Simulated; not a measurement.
Crystal: SiC (Moissanite 3C).

```xyz
2
Lattice="0.0000 2.1790 2.1790 2.1790 0.0000 2.1790 2.1790 2.1790 0.0000" Properties=species:S:1:pos:R:3 pbc="T T T"
Si    0.0000    0.0000    0.0000
C     3.2685    3.2685    3.2685
```

```yaml
Program: an electronic-structure code
Task: relaxation of cell and atoms
Functional: LDA
Potentials_or_basis: all-electron LAPW, scalar-relativistic
Basis_error_allowed: 0.001 eV/atom
k_mesh: 10 × 10 × 10
Occupations: fermi-dirac, width 0.05 eV
Spin: no spin polarisation
```

At the start: volume 10.35 Å³/atom.

**Question.** Where does the relaxation end?

**Answer.** Over 5 steps the energy falls by 2.9 meV/atom and the volume is 10.14 Å³/atom (-2.0 %); space group F-43m (No. 216, to 0.05 Å).

The path:
```csv
step,energy change (eV),largest force (eV/Å),volume (Å³)
1,0.0000,0.0000,20.69
2,-0.0045,0.0000,20.47
3,-0.0058,0.0000,20.27
4,-0.0058,0.0000,20.28
5,-0.0058,0.0000,20.28
```

Final structure:
```xyz
2
Lattice="0.0000 2.1644 2.1644 2.1644 0.0000 2.1644 2.1644 2.1644 0.0000" Properties=species:S:1:pos:R:3 pbc="T T T"
Si    0.0000    0.0000    0.0000
C     3.2466    3.2466    3.2466
```

Timing: the LDA cell relaxation behind this (2 atoms in its input) took 19 s (wall time) on one thread of Arm Neoverse V1, with a peak memory of 0.25 GiB. The command was `dft run input.yaml --threads 1 --pin off --max-ram 3072MiB --backend cpu --events-out ev --progress --plain --runs-dir out`. The host was shared, and the program was a development build.
